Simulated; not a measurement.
**TiC: elastic constants**

Aim: for TiC, relax to small forces and stress and get the elastic tensor.

The COD entry's cell or inner coordinates are ideal or old and differ from later refinements, so a difference from it is no clean test against experiment.

Program: an electronic-structure code. Level of theory: DFT r2SCAN, scalar-relativistic, plane waves, PAW. These are calculated values, not measurements.

1 further run of the same task is left out (set aside as unsound or not needed).

**What was measured.**

“Reflectance spectral studies of spark plasma sintered tungsten carbide pellet”, 2024, arxiv:2411.15754 reports, for a ceramic of TiC: lattice constant a 4.325 Å.

How close the calculation comes is told below.

### Step 1. The structure to begin with

Symmetry: Fm-3m, No. 225, cubic system. Conventional cell: a = 4.328 Å, b = 4.328 Å, c = 4.328 Å, α = 90.00°, β = 90.00°, γ = 90.00°. Ti (site symmetry m-3m) is surrounded by 6 C at 2.16 Å. C (site symmetry m-3m) is surrounded by 6 Ti at 2.16 Å.

Structure file:

```xyz
2
Lattice="0.0000 2.1639 2.1639 2.1639 0.0000 2.1639 2.1639 2.1639 0.0000" Properties=species:S:1:pos:R:3 pbc="T T T"
Ti    0.0000    0.0000    0.0000
C     2.1639    2.1639    2.1639
```

It is the result of an earlier relaxation at this level (volume 10.13 Å³/atom; gap on the mesh: none (metal)).

### Step 2. A stricter relaxation, with the smearing for a metal

Response runs need a geometry at rest under their own mesh and occupations; hence this stricter relaxation.

input.yaml reads:

```yaml
crystal:
  lattice:
    - [0.0, 2.1639062077, 2.1639062077]
    - [2.1639062077, 0.0, 2.1639062077]
    - [2.1639062077, 2.1639062077, 0.0]
  atoms:
    - { symbol: Ti, position: [0.0, 0.0, 0.0] }
    - { symbol: C, position: [0.5, 0.5, 0.5] }
basis:
  ecutwfc: 500
kpoints:
  mp_grid: { grid: [16, 16, 16] }
hamiltonian:
  xc: r2scan
scf:
  occupations: { method: fermi_dirac, width: 0.15 }
output:
  forces: true
  stress: true
  eigenvalues: true
relax:
  adjacent_minimum: "off"
  f_tol: 0.001
  max_steps: 60
  cell: { stress_tol: 0.01 }
```

The run is started by

```bash
dft run input.yaml --threads 1 --pin off --max-ram 2560MiB --backend cpu --events-out ev --progress --plain --runs-dir out
```

Standard output, cut to the lines that bear on the results:

```text
Warning: RAYON_NUM_THREADS=1 ignored (pool sized by the plan → 1); use --threads N
[...]
Pseudopotentials: kind: paw
Pseudopotential: Ti, paw, valence charge 12, recommended cutoff 500 eV (meta_gga), Ti.paw
Pseudopotential: C, paw, valence charge 4, recommended cutoff 500 eV (meta_gga), C.paw
Functional definition: r2SCAN
[...]
Crystal: 2 atoms, lattice volume = 20.265 Å³
Basis set: ecut = 500 eV, 531 PW (Γ), exchange–correlation on 96×96×96 points (64 copies of the dense FFT grid, shifted against one another)
Bands: 12, of which v1, the nominal top of the filled ones, is band 8 counted from 1 (7 counted from 0)
Symmetry: 48 space group operations
Space group: Fm-3m (ITA 225), of the structure as read, at distance tolerance 2.7e-5 Å
k-points: 145 of 4096
[...]
SCF iter   1: F=—  HF=-2757.970507 eV  |F-HF|=—  |Δ(HF+E_count)|=         —  Δρ=1.83e-2  dr2=7.28e-2  dr2_τ=1.38e-1  ethr=1.77e-3  ⟨swp⟩=4.5  Hψ=9061  notcnv=0
[...]
relax step   1: F+E_penalty+E_count = -2758.02520910 eV  Δ(F+E_penalty+E_count) = +0.000e0 eV  max|allowed force component| = 2.498e-29 eV/Å  Δτ_max = 0.0000 Å  P = +0.043 GPa  Ω = 20.265 Å³  (6 SCF iters, dr2 threshold 1.00e-7 eV, accepted)
[...]
relax step   2: F+E_penalty+E_count = -2758.02520806 eV  Δ(F+E_penalty+E_count) = +1.043e-6 eV  max|allowed force component| = 1.545e-30 eV/Å  Δτ_max = 0.0000 Å  P = +0.003 GPa  Ω = 20.268 Å³  energy of the carried Pulay correction = -1.505e-6 eV  (5 SCF iters, dr2 threshold 4.63e-9 eV, accepted)
[...]
relax step   3: F+E_penalty+E_count = -2758.02520939 eV  Δ(F+E_penalty+E_count) = -1.336e-6 eV  max|allowed force component| = 1.463e-30 eV/Å  Δτ_max = 0.0000 Å  P = +0.003 GPa  Ω = 20.268 Å³  stress off target by 3.39e-3 GPa  SCF on the basis re-selected at this cell (its energy is not [...]
SCF converged after 5 iterations
Free energy (F): -2758.025209 eV
[...]
E sigma→0 (E₀):  -2758.014569 eV
Entropy (-TS):   -0.021281 eV (-10.641 meV/atom)
Fermi energy:    14.784970 eV
[...]
--- Forces (eV/Å), atoms counted from 1 ---
  atom   1  Ti    -0.00000000     0.00000000    -0.00000000
  atom   2  C      0.00000000    -0.00000000    -0.00000000
[...]
--- Stress (GPa, compression-positive) ---
        0.003395      -0.000000      -0.000000
       -0.000000       0.003395      -0.000000
       -0.000000      -0.000000       0.003395
  P = ⅓ Tr σ = 0.0034 GPa (0.034 kbar)
--- Band table (eV; the first three rows and the last of 145) ---
  k-point 0: bands = ["-44.2028", "-19.1679", "-19.1679", "-19.1679", "1.5354", "15.6377", "15.6377", "15.6377", "16.4644", "16.4644", "16.4644", "16.5304"]
[...]
--- Relaxed structure (2 steps of the walk, 2 accepted, 1 SCFs on fresh bases) ---
  F+E_penalty+E_count = -2758.02520939 eV   max|allowed force component| = 1.463e-30 eV/Å   (the final SCF, on the basis selected at the relaxed cell)
  cell:  # Å, volume = 20.2680 Å³
    - [-2.929838918914964e-34, 2.164013995517272, 2.164013995517272]
    - [2.164013995517272, 3.8215290246716945e-35, 2.164013995517272]
    - [2.164013995517272, 2.164013995517272, 1.528611609868677e-34]
  atoms:
    - { symbol: Ti, position: [1.6224408349877195e-36, -1.8542180971288225e-36, -1.8542180971288225e-36] }
    - { symbol: C, position: [0.5, 0.5, 0.5] }
```

Run time: 12 s. Hardware: 1 thread of Arm Neoverse V2, shared host; peak memory 0.4 GiB.

Relaxation path:

```csv
step,energy from step 1 (eV/cell),largest force component (eV/Å),pressure (GPa),volume (Å³)
1,0.0000,0.0000,0.04,20.26
2,0.0000,0.0000,0.00,20.27
3,0.0000,0.0000,0.00,20.27
```

Step 1 is the start. Step 3 repeats the geometry before it on a plane-wave basis chosen anew for that cell, so its energy need not be comparable with the rows above.

Lengths and angles in the start's conventional setting:

|  | before | after | change |
| --- | --- | --- | --- |
| a (Å) | 4.328 | 4.328 | 0.0 % |
| b (Å) | 4.328 | 4.328 | 0.0 % |
| c (Å) | 4.328 | 4.328 | 0.0 % |
| volume (Å³/atom) | 10.13 | 10.13 | 0.0 % |
| shortest distance (Å) | 2.164 | 2.164 | 0.0 % |
| space group (0.01 Å) | Fm-3m | Fm-3m | same |

The run keeps the 48 symmetry operations of the start, so it could not have lowered the symmetry.

### Step 3. Elastic constants, atoms relaxed

input.yaml reads:

```yaml
crystal:
  lattice:
    - [0.0, 2.1640139955, 2.1640139955]
    - [2.1640139955, 0.0, 2.1640139955]
    - [2.1640139955, 2.1640139955, 0.0]
  atoms:
    - { symbol: Ti, position: [0.0, 0.0, 0.0] }
    - { symbol: C, position: [0.5, 0.5, 0.5] }
basis:
  ecutwfc: 500
kpoints:
  mp_grid: { grid: [16, 16, 16] }
hamiltonian:
  xc: r2scan
scf:
  occupations: { method: fermi_dirac, width: 0.15 }
output:
  forces: true
  stress: true
  eigenvalues: true
elastic:
  mode: relaxed_ion
  amplitude: 0.005
```

The run is started by

```bash
dft run input.yaml --threads 1 --pin off --max-ram 2560MiB --backend cpu --events-out ev --progress --plain --runs-dir out
```

Standard output:

```text
Warning: RAYON_NUM_THREADS=1 ignored (pool sized by the plan → 1); use --threads N
band count auto-derived: 13 (N_el = 16.0; filled up to band 8; 12 by the electrons, moments and atoms)
Engine: dft, aarch64-unknown-linux-gnu
[... 4 set-up lines as earlier in the session ...]
  parameter k0 = 0.174
  parameter k1 = 0.065
  parameter a1 = 4.9479
  exchange = r2scan_x(k0 = k0, k1 = k1, a1 = a1)
  correlation = r2scan_c
Crystal: 2 atoms, lattice volume = 20.268 Å³
Basis set: ecut = 500 eV, 531 PW (Γ), exchange–correlation on 96×96×96 points (64 copies of the dense FFT grid, shifted against one another)
Bands: 13, of which v1, the nominal top of the filled ones, is band 8 counted from 1 (7 counted from 0)
[... 2 set-up lines as earlier in the session ...]
k-points: 145 of 4096
Non-local potential: Ti, projectors of the file, l = 0: 3, l = 1: 2, l = 2: 3, l = 3: 1
Non-local potential: C, projectors of the file, l = 0: 2, l = 1: 2, l = 2: 1
PAW form: soft (Blöchl's): semilocal exchange-correlation on the pseudo side does not see the compensation charge
PAW frozen core: Ti, regenerated for the run's functional (the file was generated under x = pbe(κ = 0.804, μ = 0.2195149727645171), c = pbe(β = 0.06672455060314922))
PAW frozen core: C, regenerated for the run's functional (the file was generated under x = pbe(κ = 0.804, μ = 0.2195149727645171), c = pbe(β = 0.06672455060314922))
PAW one-centre angular grid: Ti, 590 points (default); XC on 160 Gauss nodes
PAW one-centre angular grid: C, 302 points (default); XC on 239 of its mesh's 2573 points in the sphere
Initial density: superposition of atomic densities (neutral atoms: chi_scale 0, normalization atom), corrected by the library's trained network
Initial wavefunctions: pseudopotential atomic-orbital guess
Functional: x = r2scan, c = r2scan; τ floored in thin density (d = 2e-4 eV/Å³)
SCF iter   1: F=—  HF=-2757.970537 eV  |F-HF|=—  |Δ(HF+E_count)|=         —  Δρ=1.83e-2  dr2=7.28e-2  dr2_τ=1.38e-1  ethr=1.77e-3  ⟨swp⟩=4.8  Hψ=9618  notcnv=0
preconditioner: auto → none  [metal: Δε(μ)=0.049 eV  Ē_g=9.274 eV  σ=0.150 eV  W_gap=0.08  n_scr=8 (ndim 8)  ℏωp=23.3 eV  f_vac=0.000  D(μ)=0.27/eV (n_scr^D=0)  sad-step TF]
SCF iter   2: F=—  HF=-2758.022605 eV  |F-HF|=—  |Δ(HF+E_count)|=   5.21e-2  Δρ=6.25e-3  dr2=3.31e-3  dr2_τ=1.63e-3  ethr=4.55e-4  ⟨swp⟩=2.0  Hψ=4346  notcnv=0
SCF iter   3: F=—  HF=-2758.024520 eV  |F-HF|=—  |Δ(HF+E_count)|=   1.92e-3  Δρ=3.11e-3  dr2=7.49e-4  dr2_τ=6.85e-5  ethr=2.07e-5  ⟨swp⟩=1.0  Hψ=1885  notcnv=0
SCF iter   4: F=—  HF=-2758.025179 eV  |F-HF|=—  |Δ(HF+E_count)|=   6.58e-4  Δρ=6.73e-4  dr2=6.07e-5  dr2_τ=2.98e-6  ethr=4.68e-6  ⟨swp⟩=2.4  Hψ=2385  notcnv=0
SCF iter   5: F=—  HF=-2758.025204 eV  |F-HF|=—  |Δ(HF+E_count)|=   2.53e-5  Δρ=8.00e-5  dr2=6.74e-7  dr2_τ=7.65e-8  ethr=3.80e-7  ⟨swp⟩=2.2  Hψ=2430  notcnv=0
SCF iter   6: F=—  HF=-2758.025209 eV  |F-HF|=—  |Δ(HF+E_count)|=   5.12e-6  Δρ=1.55e-5  dr2=3.88e-8  dr2_τ=3.10e-9  ethr=4.22e-9  ⟨swp⟩=2.6  Hψ=3083  notcnv=0
SCF iter   7: F=—  HF=-2758.025209 eV  |F-HF|=—  |Δ(HF+E_count)|=   1.75e-8  Δρ=3.27e-6  dr2=2.37e-9  dr2_τ=1.73e-10  ethr=2.42e-10  ⟨swp⟩=2.0  Hψ=2325  notcnv=0
SCF iter   8: F=—  HF=-2758.025209 eV  |F-HF|=—  |Δ(HF+E_count)|=   1.95e-9  Δρ=1.29e-6  dr2=4.33e-10  dr2_τ=7.19e-12  ethr=1.48e-11  ⟨swp⟩=2.0  Hψ=2467  notcnv=0
SCF iter   9: F=—  HF=-2758.025209 eV  |F-HF|=—  |Δ(HF+E_count)|=  8.78e-11  Δρ=7.32e-8  dr2=1.22e-12  dr2_τ=7.98e-14  ethr=2.70e-12  ⟨swp⟩=2.0  Hψ=2467  notcnv=0
SCF iter  10: F=-2758.025209 eV  HF=-2758.025209 eV  |F-HF|=0.00e0  |Δ(HF+E_count)|=  9.09e-13  Δρ=6.82e-9  dr2=1.12e-14  dr2_τ=3.50e-16  ethr=1.00e-12  ⟨swp⟩=4.4  Hψ=5579  notcnv=0
SCF 1 converged in 10 iterations: F = -2758.025209 eV  dr2 = 1.12e-14
Initial density: handed on by an earlier stage of this run
Initial wavefunctions: those handed on with the density
[... 2 lines left out ...]
preconditioner: auto → none  [metal: Δε(μ)=0.018 eV  Ē_g=9.085 eV  σ=0.150 eV  W_gap=0.03  n_scr=8 (ndim 8)  ℏωp=23.3 eV  f_vac=0.000  D(μ)=0.28/eV (n_scr^D=0)]
[... 1 line left out ...]
SCF 2 converged in 2 iterations: F = -2758.025209 eV  dr2 = 1.43e-14
Crystal: 2 atoms, lattice volume = 20.065 Å³
Symmetry: 16 space group operations
k-points: 349 of 4096
[... 2 lines left out ...]
preconditioner: auto → none  [metal: Δε(μ)=0.016 eV  Ē_g=9.181 eV  σ=0.150 eV  W_gap=0.03  n_scr=8 (ndim 8)  ℏωp=23.4 eV  f_vac=0.000  D(μ)=0.28/eV (n_scr^D=0)]
[... 8 lines left out ...]
SCF 3 converged in 9 iterations: F = -2758.021738 eV  dr2 = 4.72e-14
Crystal: 2 atoms, lattice volume = 20.471 Å³
[... 2 lines left out ...]
preconditioner: auto → none  [metal: Δε(μ)=0.011 eV  Ē_g=9.008 eV  σ=0.150 eV  W_gap=0.02  n_scr=8 (ndim 8)  ℏωp=23.2 eV  f_vac=0.000  D(μ)=0.28/eV (n_scr^D=0)]
[... 7 lines left out ...]
SCF 4 converged in 8 iterations: F = -2758.021995 eV  dr2 = 3.99e-14
Crystal: 2 atoms, lattice volume = 20.369 Å³
[... 1 line left out ...]
preconditioner: auto → none  [metal: Δε(μ)=0.018 eV  Ē_g=9.047 eV  σ=0.150 eV  W_gap=0.03  n_scr=8 (ndim 8)  ℏωp=23.3 eV  f_vac=0.000  D(μ)=0.28/eV (n_scr^D=0)]
[... 6 lines left out ...]
SCF 5 converged in 7 iterations: F = -2758.024393 eV  dr2 = 1.88e-14
Crystal: 2 atoms, lattice volume = 20.167 Å³
[... 1 line left out ...]
preconditioner: auto → none  [metal: Δε(μ)=0.012 eV  Ē_g=9.124 eV  σ=0.150 eV  W_gap=0.02  n_scr=8 (ndim 8)  ℏωp=23.4 eV  f_vac=0.000  D(μ)=0.28/eV (n_scr^D=0)]
[... 5 lines left out ...]
SCF 6 converged in 6 iterations: F = -2758.024356 eV  dr2 = 1.23e-14
Crystal: 2 atoms, lattice volume = 20.267 Å³
Symmetry: 8 space group operations
k-points: 621 of 4096
[... 2 lines left out ...]
preconditioner: auto → none  [metal: Δε(μ)=0.007 eV  Ē_g=9.083 eV  σ=0.150 eV  W_gap=0.01  n_scr=8 (ndim 8)  ℏωp=23.3 eV  f_vac=0.000  D(μ)=0.28/eV (n_scr^D=0)]
[... 8 lines left out ...]
SCF 7 converged in 9 iterations: F = -2758.024025 eV  dr2 = 1.84e-14
[... 2 lines left out ...]
preconditioner: auto → none  [metal: Δε(μ)=0.005 eV  Ē_g=9.083 eV  σ=0.150 eV  W_gap=0.01  n_scr=8 (ndim 8)  ℏωp=23.3 eV  f_vac=0.000  D(μ)=0.28/eV (n_scr^D=0)]
[... 7 lines left out ...]
SCF 8 converged in 8 iterations: F = -2758.024025 eV  dr2 = 1.79e-14
SCF iter   1: F=—  HF=-2758.024914 eV  |F-HF|=—  |Δ(HF+E_count)|=         —  Δρ=1.59e-5  dr2=8.90e-10  dr2_τ=1.81e-11  ethr=1.00e-12  ⟨swp⟩=8.7  Hψ=54715  notcnv=0
preconditioner: auto → none  [metal: Δε(μ)=0.011 eV  Ē_g=9.085 eV  σ=0.150 eV  W_gap=0.02  n_scr=8 (ndim 8)  ℏωp=23.3 eV  f_vac=0.000  D(μ)=0.28/eV (n_scr^D=0)]
SCF iter   2: F=—  HF=-2758.024914 eV  |F-HF|=—  |Δ(HF+E_count)|=   2.20e-7  Δρ=7.93e-6  dr2=2.23e-10  dr2_τ=4.12e-9  ethr=1.00e-12  ⟨swp⟩=2.0  Hψ=17475  notcnv=0
SCF iter   3: F=—  HF=-2758.024914 eV  |F-HF|=—  |Δ(HF+E_count)|=   8.92e-8  Δρ=4.00e-7  dr2=3.84e-11  dr2_τ=3.34e-12  ethr=1.00e-12  ⟨swp⟩=2.0  Hψ=12638  notcnv=0
SCF iter   4: F=—  HF=-2758.024914 eV  |F-HF|=—  |Δ(HF+E_count)|=    0.00e0  Δρ=1.29e-7  dr2=2.14e-12  dr2_τ=3.97e-13  ethr=2.40e-13 (applied; sched 1.00e-12)  ⟨swp⟩=2.4  Hψ=10422  notcnv=0
SCF iter   5: F=-2758.024914 eV  HF=-2758.024914 eV  |F-HF|=4.55e-13  |Δ(HF+E_count)|=  5.46e-12  Δρ=3.05e-8  dr2=7.72e-14  dr2_τ=1.39e-14  ethr=1.00e-12  ⟨swp⟩=2.7  Hψ=27127  notcnv=0
SCF 9 converged in 5 iterations: F = -2758.024914 eV  dr2 = 7.72e-14
SCF iter   1: F=—  HF=-2758.024914 eV  |F-HF|=—  |Δ(HF+E_count)|=         —  Δρ=1.59e-5  dr2=8.90e-10  dr2_τ=1.81e-11  ethr=1.00e-12  ⟨swp⟩=8.8  Hψ=56055  notcnv=0
SCF iter   2: F=—  HF=-2758.024914 eV  |F-HF|=—  |Δ(HF+E_count)|=   2.20e-7  Δρ=7.93e-6  dr2=2.23e-10  dr2_τ=4.12e-9  ethr=1.00e-12  ⟨swp⟩=2.0  Hψ=17470  notcnv=0
SCF iter   3: F=—  HF=-2758.024914 eV  |F-HF|=—  |Δ(HF+E_count)|=   8.92e-8  Δρ=4.38e-7  dr2=4.63e-11  dr2_τ=3.96e-12  ethr=1.00e-12  ⟨swp⟩=2.0  Hψ=12640  notcnv=0
SCF iter   4: F=—  HF=-2758.024914 eV  |F-HF|=—  |Δ(HF+E_count)|=  2.73e-12  Δρ=1.27e-7  dr2=1.92e-12  dr2_τ=3.95e-13  ethr=2.90e-13 (applied; sched 1.00e-12)  ⟨swp⟩=2.2  Hψ=10420  notcnv=0
SCF iter   5: F=-2758.024914 eV  HF=-2758.024914 eV  |F-HF|=4.55e-13  |Δ(HF+E_count)|=  5.46e-12  Δρ=2.94e-8  dr2=6.91e-14  dr2_τ=1.36e-14  ethr=1.00e-12  ⟨swp⟩=2.7  Hψ=27259  notcnv=0
SCF 10 converged in 5 iterations: F = -2758.024914 eV  dr2 = 6.91e-14
SCF converged after 2 iterations
Free energy (F): -2758.025209 eV
Harris-Foulkes:  -2758.025209 eV  (|F-HF|=9.09e-13)
Internal energy: -2758.003928 eV  (E = F + TS)
E sigma→0 (E₀):  -2758.014569 eV
Entropy (-TS):   -0.021281 eV (-10.641 meV/atom)
Fermi energy:    14.784970 eV
--- Per-component energies (eV) ---
  E_band       = -125.244796
  E_kinetic    = 363.007699
  E_local      = -771.302352  (includes V_loc(G=0)·N_el)
  E_nonlocal   = 30.860719
  E_hartree    = 312.496784
  E_xc         = -142.388837
  E_vxc        = -200.851033  (∫ρ·V_xc dr)
  E_paw        = -1156.038241  (= ΣΔE_a)
  E_vpaw       = -184.437560  (= ΣTr[D̂ρ^β])
  E_aug_tail   = 0.000100  (compensation charges beyond the density's cutoff)
  E_vtau       = 12.484067  (kinetic-family band-sum trace: ∫τ·v_τ [+ j·A + Jᵃ·Aᵃ] dr)
  E_ewald      = -1394.361569
  E_core_change = -0.278231  (= ΣΔE_core)
  E_smearing   = -0.021281  (= −TS)
  E_closure    = 0.000000  (closes the sum)
  Σ components = -2758.025209   (vs F -2758.025209, Δ=0.00e0)
--- Forces (eV/Å), atoms counted from 1 ---
  atom   1  Ti     0.00000000    -0.00000000     0.00000000
  atom   2  C      0.00000000    -0.00000000    -0.00000000
  max |Σ_I F_I| component: 4.73e-30 eV/Å
--- Stress (GPa, compression-positive) ---
        0.003398       0.000000       0.000000
       -0.000000       0.003398      -0.000000
        0.000000       0.000000       0.003398
  P = ⅓ Tr σ = 0.0034 GPa (0.034 kbar)
--- Band table (eV; the first three rows and the last of 145) ---
  k-point 0: bands = ["-44.2028", "-19.1679", "-19.1679", "-19.1679", "1.5354", "15.6377", "15.6377", "15.6377", "16.4644", "16.4644", "16.4644", "16.5304", "16.5304"]
  k-point 1: bands = ["-44.2000", "-19.1884", "-19.1697", "-19.1697", "1.6274", "15.1110", "15.3104", "15.3104", "15.8926", "15.8926", "16.7763", "17.5646", "17.5646"]
  k-point 2: bands = ["-44.1918", "-19.2462", "-19.1749", "-19.1749", "1.8975", "14.1498", "14.4369", "14.4369", "16.0339", "16.0339", "17.1626", "18.6896", "18.6896"]
  k-point 144: bands = ["-44.1023", "-19.4781", "-19.4781", "-19.3497", "4.4593", "11.4702", "11.4702", "11.8606", "17.7778", "17.7778", "18.5517", "20.0454", "20.2144"]
--- Elastic constants: 2 strain directions × 4 members + reference (group order 48) ---
  dense FFT box of the reference and of every strained cell: 24×24×24
  strains applied: 11, 23; error gains: componentwise 1.00 (the most a stress slope's error grows in a printed constant), spectral 1.73 (1 for all six strains in a standard setting)
  C = ∂σ_k/∂η_j (tension-positive GPa; Voigt order 11 22 33 23 13 12):
       528.232    129.234    129.234     -0.000      0.000      0.000
       129.234    528.232    129.234      0.000     -0.000      0.000
       129.234    129.234    528.232     -0.000     -0.000      0.000
         0.000      0.000      0.000    187.527     -0.000      0.000
        -0.000      0.000     -0.000     -0.000    187.527      0.000
        -0.000      0.000     -0.000     -0.000      0.000    187.527
  reference stress σ⁰ (GPa):     -0.003     -0.003     -0.003     -0.000      0.000     -0.000
  C* (energy form; C + prestress term) asymmetry max|C*_kj − C*_jk| = 2.842e-14 GPa — a small one proves nothing (zero by symmetry where the batch's group is 432, −43m or m−3m); a large one is finite-difference/SCF noise where every solve meets its electron count
  moduli (Voigt/Reuss/Hill, GPa): K = 262.23/262.23/262.23   G = 192.32/192.14/192.23   E = 463.44   ν = 0.205
  mechanically stable: yes (min eigenvalue of sym C = 187.53 GPa)
  strain η (Voigt 11):  stress-route row diagonal C_11 = 528.23 GPa, energy-path curvature d²(F+E_count+ΔE)/dδ²/Ω₀ = 528.23 GPa
    cells at ±δ against ±2δ: C11 528.44 and 529.06 GPa, apart by 0.12 % of the column's largest entry
         δ    σ_11 (GPa)             F (eV)   n_scf  n_hpsi   n_pw
    -1.000e-2      -5.5910       -2758.0217377       9   90944    533   relax 0 steps, max|allowed force component| 1.38e-30 eV/Å
    -5.000e-3      -2.7198       -2758.0243564       6   81302    533   relax 0 steps, max|allowed force component| 5.92e-31 eV/Å
     5.000e-3       2.5646       -2758.0243934       7   86189    534   relax 0 steps, max|allowed force component| 7.40e-31 eV/Å
     1.000e-2       4.9902       -2758.0219951       8   86426    534   relax 0 steps, max|allowed force component| 2.47e-31 eV/Å
  strain η (Voigt 23):  stress-route row diagonal C_44 = 187.53 GPa, energy-path curvature d²(F+E_count+ΔE)/dδ²/Ω₀ = 187.52 GPa
    cells at ±δ against ±2δ: C44 187.53 and 187.52 GPa, apart by 0.00 % of the column's largest entry
         δ    σ_23 (GPa)             F (eV)   n_scf  n_hpsi   n_pw
    -1.000e-2      -1.8752       -2758.0240253       9  157808    534   relax 0 steps, max|allowed force component| 3.55e-30 eV/Å
    -5.000e-3      -0.9376       -2758.0249139       5  132538    534   relax 0 steps, max|allowed force component| 3.11e-30 eV/Å
     5.000e-3       0.9376       -2758.0249139       5  131071    534   relax 0 steps, max|allowed force component| 2.86e-30 eV/Å
     1.000e-2       1.8752       -2758.0240253       8  144588    534   relax 0 steps, max|allowed force component| 5.32e-30 eV/Å
```

Run time: 1.8 min. Hardware: 1 thread of Arm Neoverse V2, shared host; peak memory 0.55 GiB.

Derived from the tensor and the density, 4.906 g/cm³, with v_l = √((B+4G/3)/ρ), v_t = √(G/ρ), v_m = [(2/v_t³+1/v_l³)/3]^(−1/3) and Θ = (ħ/k_B)·v_m·(6π²n/V)^(1/3):

| quantity | value |
| --- | --- |
| bulk modulus B | 262.2 GPa |
| shear modulus G | 192.2 GPa |
| B/G | 1.36 |
| universal anisotropy index | 0.00 |
| sound speeds v_l, v_t | 10281, 6260 m/s |
| Debye temperature Θ | 951 K |

### Step 4. Outcome

```
                    quantity              value
 C11, C12, C44 (relaxed-ion)  528, 129, 188 GPa
B, G, E (Hill) (relaxed-ion)  262, 192, 463 GPa
 Poisson ratio (relaxed-ion)               0.21
           Debye temperature              951 K
```

What this shows: The tensor is positive definite (least eigenvalue 188 GPa), so the crystal resists every homogeneous strain. B/G = 1.36 lies under 1.75, which by Pugh's rule of thumb suggests brittle behaviour; the elastic response is close to isotropic. In a metal such response values depend on mesh and smearing, which were not converged here. Against the measured lattice constant a of TiC, 4.325 Å (ceramic; “Reflectance spectral studies of spark plasma sintered tungsten carbide pellet”, 2024, arxiv:2411.15754), the calculated 4.328 Å is off by +0.1 %. That is the cell relaxed with r2SCAN. The calculation is for a static lattice.
